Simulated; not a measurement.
# SnSe2: gaps at several levels of theory

How do gap and band edges of SnSe2 move from rung to rung, and at what price?

Program: an electronic-structure code. Level of theory: DFT PBE+D3(BJ), scalar-relativistic, plane waves, PAW. These are calculated values, not measurements.

That is the level of the relaxation; later steps name their own.

3 further runs of the same task are left out: 3 set aside as unsound or not needed.

## 1. Starting point

It takes space group P-3m1 (No. 164, trigonal). The conventional cell has a = 3.838 Å, b = 3.838 Å, c = 6.015 Å, α = 90.00°, β = 90.00°, γ = 120.00°. Sn (site symmetry -3m) is surrounded by 6 Se at 2.73 Å. Around Se (site symmetry 3m) lie 3 Sn at 2.73 Å.

Structure file:

```cif
data_structure
_symmetry_space_group_name_H-M 'P-3m1'
_symmetry_Int_Tables_number 164
_cell_length_a 3.8381
_cell_length_b 3.8381
_cell_length_c 6.0147
_cell_angle_alpha 90.000
_cell_angle_beta 90.000
_cell_angle_gamma 120.000
_cell_volume 76.73
loop_
_atom_site_label
_atom_site_type_symbol
_atom_site_symmetry_multiplicity
_atom_site_Wyckoff_symbol
_atom_site_fract_x
_atom_site_fract_y
_atom_site_fract_z
_atom_site_occupancy
Sn1 Sn 1 a 0.00000 0.00000 0.00000 1
Se1 Se 2 d 0.33333 0.66667 0.26509 1
```

This cell was relaxed beforehand with the same method: volume 25.58 Å³/atom, gap on the mesh 0.35 eV.

## 2. The run at PBE+D3(BJ)

Contents of input.yaml:

```yaml
crystal:
  lattice:
    - [3.8380776574, 0.0, 0.0]
    - [-1.9190388287, 3.323872753, 0.0]
    - [0.0, 0.0, 6.0146785256]
  atoms:
    - { symbol: Sn, position: [0.0, 0.0, 0.0] }
    - { symbol: Se, position: [0.3333333333, 0.6666666667, 0.2650914421] }
    - { symbol: Se, position: [0.6666666667, 0.3333333333, 0.7349085579] }
basis:
  ecutwfc: 420
kpoints:
  mp_grid: { grid: [12, 12, 6] }
  band_path:
    path:
      - [0.0, 0.0, 0.0]
      - [0.5, 0.0, 0.0]
      - [0.3333333333, 0.3333333333, 0.0]
      - [0.0, 0.0, 0.5]
      - [0.5, 0.0, 0.5]
      - [0.3333333333, 0.3333333333, 0.5]
      - [-0.075521, 0.148438, 0.0]
      - [0.0, 0.434896, 0.338542]
    npoints: 1
hamiltonian:
  xc: pbe
  dispersion: d3bj
scf:
  occupations: { method: gaussian, width: 0.02 }
  n_extra_bands: 4
output:
  forces: true
  stress: true
  eigenvalues: true
  write_density: true
  write_potential: true
  elf: true
  volumetric_format: npy
```

Launch:

```sh
> dft run input.yaml --threads 2 --pin off --max-ram 5120MiB --backend cpu --events-out ev --progress --plain --runs-dir out
```

Log:

```text
Warning: RAYON_NUM_THREADS=2 ignored (pool sized by the plan → 2); use --threads N
scf.n_extra_bands = 4 over 23 filled bands (N_el = 46.0): the run solves 27 bands
Engine: dft, x86_64-unknown-linux-gnu
Pseudopotentials: kind: paw
Pseudopotential: Sn, paw, valence charge 14, recommended cutoff 420 eV (normal), Sn.paw
Pseudopotential: Se, paw, valence charge 16, recommended cutoff 420 eV (normal), Se.paw
Functional definition: PBE
  parameter kappa = 0.804
  parameter beta = 0.06672455060314922
  exchange = pbe_x(kappa = kappa, mu = beta*pi^2/3)
  correlation = pbe_c(beta = beta)
Crystal: 3 atoms, lattice volume = 76.731 Å³
Basis set: ecut = 420 eV, 1485 PW (Γ), exchange–correlation on 54×54×90 points (8 copies of the dense FFT grid, shifted against one another)
Bands: 27, of which v1, the nominal top of the filled ones, is band 23 counted from 1 (22 counted from 0)
Symmetry: 12 space group operations
Space group: P-3m1 (ITA 164), of the structure as read, at distance tolerance 4.2e-5 Å
k-points: 100 of 864
Non-local potential: Sn, projectors of the file, l = 0: 2, l = 1: 2, l = 2: 2, l = 3: 2
Non-local potential: Se, projectors of the file, l = 0: 2, l = 1: 2, l = 2: 3, l = 3: 1
PAW form: soft (Blöchl's): semilocal exchange-correlation on the pseudo side does not see the compensation charge
PAW one-centre angular grid: Sn, 590 points (default); XC on 64 Gauss nodes
PAW one-centre angular grid: Se, 590 points (default); XC on 64 Gauss nodes
Initial density: superposition of atomic densities (neutral atoms: chi_scale 0, normalization atom), corrected by the library's trained network
Initial wavefunctions: pseudopotential atomic-orbital guess
Functional: x = pbe(κ = 0.804, μ = 0.2195149727645171), c = pbe(β = 0.06672455060314922)
SCF iter   1: F=—  HF=-16964.423806 eV  |F-HF|=—  |Δ(HF+E_count)|=         —  Δρ=1.68e-3  dr2=2.74e-3  ethr=1.77e-3  ⟨swp⟩=6.5  Hψ=11878  notcnv=0
preconditioner: auto → Resta (q_TF=auto, 2.505 Å⁻¹)  ε∞=2.9  [insulator: Δε(μ)=0.371 eV  Ē_g=15.524 eV  σ=0.020 eV  W_gap=1.00  n_scr=22 (ndim 8)  ℏωp=21.6 eV  f_vac=0.044  D(μ)=0.00/eV (n_scr^D=0)  ε∞_Penn≈2.9]
SCF iter   2: F=—  HF=-16964.422634 eV  |F-HF|=—  |Δ(HF+E_count)|=   1.17e-3  Δρ=7.57e-4  dr2=3.19e-4  ethr=5.95e-6  ⟨swp⟩=2.0  Hψ=5997  notcnv=0
SCF iter   3: F=—  HF=-16964.422730 eV  |F-HF|=—  |Δ(HF+E_count)|=   9.54e-5  Δρ=3.41e-4  dr2=5.88e-5  ethr=6.93e-7  ⟨swp⟩=2.0  Hψ=4998  notcnv=0
SCF iter   4: F=—  HF=-16964.422766 eV  |F-HF|=—  |Δ(HF+E_count)|=   3.61e-5  Δρ=1.04e-4  dr2=6.22e-6  ethr=1.28e-7  ⟨swp⟩=2.0  Hψ=3486  notcnv=0
SCF iter   5: F=—  HF=-16964.422771 eV  |F-HF|=—  |Δ(HF+E_count)|=   5.57e-6  Δρ=2.17e-5  dr2=4.55e-7  ethr=1.35e-8  ⟨swp⟩=2.0  Hψ=3483  notcnv=0
SCF iter   6: F=-16964.422772 eV  HF=-16964.422772 eV  |F-HF|=5.98e-8  |Δ(HF+E_count)|=   5.40e-7  Δρ=6.94e-6  dr2=5.16e-8  ethr=2.17e-10  ⟨swp⟩=9.9  Hψ=21171  notcnv=0
SCF 1 converged in 6 iterations: F = -16964.422772 eV  dr2 = 5.16e-8
  Residual-converged pass: ⟨swp⟩=1.0  Hψ=3101  notcnv=0  max |occ|·‖R‖ = 7.1e-9 eV (tolerance 1.0e-8 eV)  dr2=5.16e-8  dr2_onsite=2.08e-8  max |Δocc| = 3.8e-44
NSCF: frozen V_eff on 8 k-points
SCF converged after 6 iterations
Free energy (F): -16964.422772 eV
Harris-Foulkes:  -16964.422772 eV  (|F-HF|=5.98e-8)
Internal energy: -16964.422772 eV  (E = F + TS)
E sigma→0 (E₀):  -16964.422772 eV
Fermi energy:    8.583447 eV
--- Per-component energies (eV) ---
  E_band       = -851.953942
  E_kinetic    = 424.421027
  E_local      = -5862.620031  (includes V_loc(G=0)·N_el)
  E_nonlocal   = -1222.344899
  E_hartree    = 3012.244394
  E_xc         = -589.723527
  E_vxc        = -291.172641  (∫ρ·V_xc dr)
  E_paw        = -7963.607661  (= ΣΔE_a)
  E_vpaw       = 75.278001  (= ΣTr[D̂ρ^β])
  E_aug_tail   = -0.001203  (compensation charges beyond the density's cutoff)
  E_ewald      = -4761.698848
  E_disp       = -1.092024  (pairwise vdW)
  E_smearing   = -0.000000  (= −TS)
  E_closure    = 0.000000  (closes the sum)
  Σ components = -16964.422772   (vs F -16964.422772, Δ=0.00e0)
--- Forces (eV/Å), atoms counted from 1 ---
  atom   1  Sn    -0.00000000     0.00000000     0.00000000
  atom   2  Se     0.00000000     0.00000000    -0.00113657
  atom   3  Se    -0.00000000    -0.00000000     0.00113657
  max |Σ_I F_I| component: 9.25e-18 eV/Å
--- Stress (GPa, compression-positive) ---
        0.036941       0.000000       0.000000
        0.000000       0.036941       0.000000
        0.000000       0.000000      -0.021484
  P = ⅓ Tr σ = 0.0175 GPa (0.175 kbar)
--- Band table (eV; the first three rows and the last of 100) ---
  k-point 0: bands = ["-38.6020", "-38.6020", "-38.6020", "-38.6020", "-38.5820", "-38.5820", "-38.5812", "-38.5812", "-38.5737", "-38.5736", "-13.0037", "-13.0037", "-12.9701", "-12.9587", "-12.9587", "-5.5478", "-3.8509", "1.8988", "7.6750", "7.6750", "7.8416", "7.8416", "8.2639", "9.1024", "11.3198", "12.8820", "12.8820"]
  k-point 1: bands = ["-38.6020", "-38.6020", "-38.6020", "-38.6020", "-38.5819", "-38.5819", "-38.5813", "-38.5813", "-38.5737", "-38.5736", "-13.0037", "-13.0037", "-12.9701", "-12.9587", "-12.9587", "-5.4909", "-3.9691", "2.1297", "7.4677", "7.6077", "7.6077", "7.9317", "7.9317", "9.7565", "11.3164", "12.7810", "12.7810"]
  k-point 2: bands = ["-38.6020", "-38.6020", "-38.6020", "-38.6020", "-38.5818", "-38.5818", "-38.5814", "-38.5814", "-38.5737", "-38.5736", "-13.0037", "-13.0037", "-12.9700", "-12.9588", "-12.9588", "-5.3493", "-4.2254", "2.6667", "6.4447", "7.5351", "7.5351", "8.0514", "8.0514", "10.4559", "11.2676", "12.5907", "12.5907"]
  k-point 99: bands = ["-38.6017", "-38.6016", "-38.6016", "-38.6016", "-38.5819", "-38.5817", "-38.5817", "-38.5815", "-38.5733", "-38.5733", "-13.0172", "-13.0172", "-12.9591", "-12.9591", "-12.9410", "-3.5579", "-3.5579", "1.0826", "4.0716", "4.0716", "4.5384", "7.9750", "7.9750", "10.5882", "12.5746", "12.5746", "14.0592"]
```

Run time: 6.6 s. Hardware: 2 threads of Intel Xeon at 2.70GHz, shared host; peak memory 0.49 GiB.

Levels at named points, in eV from the top of the last band filled by count:

| point | band 21 | band 22 | band 23 | band 24 | band 25 | band 26 |
| --- | --- | --- | --- | --- | --- | --- |
| Γ | -0.57 | -0.57 | -0.15 | 0.69 | 2.91 | 4.47 |
| M | -2.68 | -1.70 | -0.40 | 1.09 | 3.49 | 4.88 |
| K | -3.31 | -1.98 | -1.98 | 0.75 | 6.19 | 6.19 |
| A | -0.90 | -0.31 | -0.31 | 2.38 | 2.76 | 4.09 |
| L | -2.08 | -1.12 | -1.01 | 0.59 | 3.88 | 4.51 |
| H | -3.87 | -0.43 | -0.43 | 2.18 | 4.16 | 4.16 |
| top* | -0.72 | -0.64 | 0.00 | 1.80 | 3.69 | 3.99 |
| bottom* | -2.37 | -1.17 | -0.85 | 0.34 | 4.05 | 5.26 |

* Points where the relaxation's level has its edges, typed into the path; another level's edges can lie beside them.

## 3. Levels with r2SCAN

input.yaml, as its differences from that of step 2:

```diff
@@ -10,3 +10,3 @@
 basis:
-  ecutwfc: 420
+  ecutwfc: 500
 kpoints:
@@ -25,4 +25,3 @@
 hamiltonian:
-  xc: pbe
-  dispersion: d3bj
+  xc: r2scan
 scf:
@@ -34,5 +33 @@
   eigenvalues: true
-  write_density: true
-  write_potential: true
-  elf: true
-  volumetric_format: npy
```

Launch:

```sh
> dft run input.yaml --threads 2 --pin off --max-ram 5120MiB --backend cpu --events-out ev --progress --plain --runs-dir out
```

Log:

```text
Warning: RAYON_NUM_THREADS=2 ignored (pool sized by the plan → 2); use --threads N
scf.n_extra_bands = 4 over 23 filled bands (N_el = 46.0): the run solves 27 bands
Engine: dft, x86_64-unknown-linux-gnu
Pseudopotentials: kind: paw
Pseudopotential: Sn, paw, valence charge 14, recommended cutoff 500 eV (meta_gga), Sn.paw
Pseudopotential: Se, paw, valence charge 16, recommended cutoff 500 eV (meta_gga), Se.paw
Functional definition: r2SCAN
  parameter k0 = 0.174
  parameter k1 = 0.065
  parameter a1 = 4.9479
  exchange = r2scan_x(k0 = k0, k1 = k1, a1 = a1)
  correlation = r2scan_c
Crystal: 3 atoms, lattice volume = 76.731 Å³
Basis set: ecut = 500 eV, 1911 PW (Γ), exchange–correlation on 120×120×180 points (64 copies of the dense FFT grid, shifted against one another)
Bands: 27, of which v1, the nominal top of the filled ones, is band 23 counted from 1 (22 counted from 0)
Symmetry: 12 space group operations
Space group: P-3m1 (ITA 164), of the structure as read, at distance tolerance 4.2e-5 Å
k-points: 100 of 864
Non-local potential: Sn, projectors of the file, l = 0: 2, l = 1: 2, l = 2: 2, l = 3: 2
Non-local potential: Se, projectors of the file, l = 0: 2, l = 1: 2, l = 2: 3, l = 3: 1
PAW form: soft (Blöchl's): semilocal exchange-correlation on the pseudo side does not see the compensation charge
PAW frozen core: Sn, regenerated for the run's functional (the file was generated under x = pbe(κ = 0.804, μ = 0.2195149727645171), c = pbe(β = 0.06672455060314922))
PAW frozen core: Se, regenerated for the run's functional (the file was generated under x = pbe(κ = 0.804, μ = 0.2195149727645171), c = pbe(β = 0.06672455060314922))
PAW one-centre angular grid: Sn, 590 points (default); XC on 249 of its mesh's 2787 points in the sphere
PAW one-centre angular grid: Se, 590 points (default); XC on 160 Gauss nodes
Initial density: superposition of atomic densities (neutral atoms: chi_scale 0, normalization atom), corrected by the library's trained network
Initial wavefunctions: pseudopotential atomic-orbital guess
Functional: x = r2scan, c = r2scan; τ floored in thin density (d = 2e-4 eV/Å³)
SCF iter   1: F=—  HF=-16996.114015 eV  |F-HF|=—  |Δ(HF+E_count)|=         —  Δρ=6.89e-3  dr2=5.64e-2  dr2_τ=6.44e-3  ethr=1.77e-3  ⟨swp⟩=6.5  Hψ=11882  notcnv=0
preconditioner: auto → Resta (q_TF=auto, 2.505 Å⁻¹)  ε∞=2.8  [insulator: Δε(μ)=0.678 eV  Ē_g=16.295 eV  σ=0.020 eV  W_gap=1.00  n_scr=22 (ndim 8)  ℏωp=21.6 eV  f_vac=0.045  D(μ)=0.00/eV (n_scr^D=0)  ε∞_Penn≈2.8]
SCF iter   2: F=—  HF=-16996.125581 eV  |F-HF|=—  |Δ(HF+E_count)|=   1.16e-2  Δρ=3.17e-3  dr2=5.81e-3  dr2_τ=2.34e-4  ethr=1.23e-4  ⟨swp⟩=3.5  Hψ=6109  notcnv=0
SCF iter   3: F=—  HF=-16996.125898 eV  |F-HF|=—  |Δ(HF+E_count)|=   3.18e-4  Δρ=1.21e-3  dr2=8.09e-4  dr2_τ=1.51e-5  ethr=1.26e-5  ⟨swp⟩=2.8  Hψ=5054  notcnv=0
SCF iter   4: F=—  HF=-16996.125992 eV  |F-HF|=—  |Δ(HF+E_count)|=   9.36e-5  Δρ=2.37e-4  dr2=2.60e-5  dr2_τ=1.03e-6  ethr=1.76e-6  ⟨swp⟩=2.0  Hψ=3755  notcnv=0
SCF iter   5: F=—  HF=-16996.126005 eV  |F-HF|=—  |Δ(HF+E_count)|=   1.29e-5  Δρ=6.79e-5  dr2=2.43e-6  dr2_τ=6.40e-8  ethr=5.65e-8  ⟨swp⟩=2.0  Hψ=4808  notcnv=0
SCF iter   6: F=-16996.126007 eV  HF=-16996.126007 eV  |F-HF|=1.92e-8  |Δ(HF+E_count)|=   1.74e-6  Δρ=7.98e-6  dr2=4.96e-8  dr2_τ=6.89e-10  ethr=2.17e-10  ⟨swp⟩=3.6  Hψ=11302  notcnv=0
SCF 1 converged in 6 iterations: F = -16996.126007 eV  dr2 = 4.96e-8
NSCF: frozen V_eff on 8 k-points
SCF converged after 6 iterations
Free energy (F): -16996.126007 eV
Harris-Foulkes:  -16996.126007 eV  (|F-HF|=1.92e-8)
Internal energy: -16996.126007 eV  (E = F + TS)
E sigma→0 (E₀):  -16996.126007 eV
Fermi energy:    8.442913 eV
--- Per-component energies (eV) ---
  E_band       = -889.070992
  E_kinetic    = 424.224374
  E_local      = -5863.371439  (includes V_loc(G=0)·N_el)
  E_nonlocal   = -1221.951168
  E_hartree    = 3013.783677
  E_xc         = -569.580758
  E_vxc        = -313.659631  (∫ρ·V_xc dr)
  E_paw        = -8014.737202  (= ΣΔE_a)
  E_vpaw       = 41.486574  (= ΣTr[D̂ρ^β])
  E_aug_tail   = -0.000424  (compensation charges beyond the density's cutoff)
  E_vtau       = 16.639247  (kinetic-family band-sum trace: ∫τ·v_τ [+ j·A + Jᵃ·Aᵃ] dr)
  E_ewald      = -4761.698848
  E_core_change = -2.794221  (= ΣΔE_core)
  E_smearing   = -0.000000  (= −TS)
  E_closure    = -0.000000  (closes the sum)
  Σ components = -16996.126007   (vs F -16996.126007, Δ=0.00e0)
--- Forces (eV/Å), atoms counted from 1 ---
  atom   1  Sn    -0.00000000     0.00000000     0.00000000
  atom   2  Se    -0.00000000     0.00000000    -0.33389853
  atom   3  Se     0.00000000    -0.00000000     0.33389853
  max |Σ_I F_I| component: 1.11e-16 eV/Å
--- Stress (GPa, compression-positive) ---
        0.452209       0.000000       0.000000
        0.000000       0.452209       0.000000
        0.000000       0.000000       0.331936
  P = ⅓ Tr σ = 0.4121 GPa (4.121 kbar)
--- Band table (eV; the first three rows and the last of 100) ---
  k-point 0: bands = ["-39.6235", "-39.6235", "-39.6235", "-39.6235", "-39.6027", "-39.6027", "-39.6019", "-39.6019", "-39.5927", "-39.5925", "-14.0043", "-14.0043", "-13.9633", "-13.9537", "-13.9537", "-6.3284", "-4.5585", "1.5578", "7.3671", "7.3671", "7.5432", "7.5432", "8.0040", "9.2417", "11.5210", "12.9962", "12.9962"]
  k-point 1: bands = ["-39.6235", "-39.6235", "-39.6235", "-39.6235", "-39.6026", "-39.6026", "-39.6019", "-39.6019", "-39.5927", "-39.5925", "-14.0043", "-14.0043", "-13.9633", "-13.9537", "-13.9537", "-6.2694", "-4.6807", "1.8051", "7.2488", "7.2981", "7.2981", "7.6344", "7.6344", "9.8407", "11.5192", "12.8925", "12.8925"]
  k-point 2: bands = ["-39.6235", "-39.6235", "-39.6235", "-39.6235", "-39.6025", "-39.6025", "-39.6020", "-39.6020", "-39.5927", "-39.5925", "-14.0042", "-14.0042", "-13.9632", "-13.9537", "-13.9537", "-6.1226", "-4.9457", "2.3885", "6.1722", "7.2227", "7.2227", "7.7557", "7.7557", "10.5460", "11.4795", "12.6974", "12.6974"]
  k-point 99: bands = ["-39.6232", "-39.6231", "-39.6231", "-39.6231", "-39.6026", "-39.6024", "-39.6024", "-39.6022", "-39.5922", "-39.5922", "-14.0206", "-14.0206", "-13.9541", "-13.9541", "-13.9335", "-4.2456", "-4.2456", "0.6898", "3.7050", "3.7050", "4.1637", "7.6840", "7.6840", "10.5949", "12.7995", "12.7995", "14.2569"]
```

Run time: 14 s. Hardware: 2 threads of Intel Xeon at 2.70GHz, shared host; peak memory 0.68 GiB.

Levels at named points, in eV from the top of the last band filled by count:

| point | band 21 | band 22 | band 23 | band 24 | band 25 | band 26 |
| --- | --- | --- | --- | --- | --- | --- |
| Γ | -0.59 | -0.59 | -0.13 | 1.11 | 3.39 | 4.86 |
| M | -2.76 | -1.67 | -0.42 | 1.33 | 3.99 | 5.31 |
| K | -3.40 | -2.00 | -2.00 | 1.00 | 6.72 | 6.72 |
| A | -0.94 | -0.32 | -0.32 | 2.73 | 3.28 | 4.47 |
| L | -2.10 | -1.11 | -1.03 | 0.83 | 4.35 | 4.96 |
| H | -3.97 | -0.45 | -0.45 | 2.46 | 4.67 | 4.67 |
| top* | -0.73 | -0.64 | 0.00 | 2.13 | 4.17 | 4.44 |
| bottom* | -2.39 | -1.18 | -0.87 | 0.62 | 4.51 | 5.73 |

* Points where the relaxation's level has its edges, typed into the path; another level's edges can lie beside them.

[end of part 1 of 2]
